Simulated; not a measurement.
LaAs:

```xyz
2
Lattice="3.9012 0.0000 0.0000 0.0000 3.9012 0.0000 0.0000 0.0000 3.3887" Properties=species:S:1:pos:R:3 pbc="T T T"
La    0.0000    0.0000    0.0000
As    1.9506    1.9506    1.6944
```

The cell comes from a database or a generator and needn't be the stable form of this composition.

Base run:

| Quantity | Value |
| --- | --- |
| Program | unnamed code |
| Functional | RPBE |
| Potentials or basis | all-electron LAPW, scalar-relativistic |
| Cutoff | 153 eV (chosen from the basis error) |
| Basis error allowed | 0.001 eV/atom |
| k mesh | 7 × 7 × 8 |
| Occupations | gaussian, width 0.02 eV |
| Spin | no spin polarisation |

Its results: band gap on the k mesh none (metal or under the smearing width); pressure 1.8 GPa.

Task: The run is repeated on the same cell with these changes: functional from RPBE to PBE. What comes out?

Result: Band gap on the k mesh none (metal or under the smearing width); pressure 0.0 GPa.

PBE binds more tightly than RPBE, so the same cell stands under less pressure.

Wall time of the runs with 2 atoms in the input: RPBE single point, 3.4 s; PBE single point, 3.4 s. They ran on 2 threads of Intel Xeon 6975P-C (Granite Rapids). Each time covers all that its run computed. The hosts were shared with other jobs. The program was a development build.
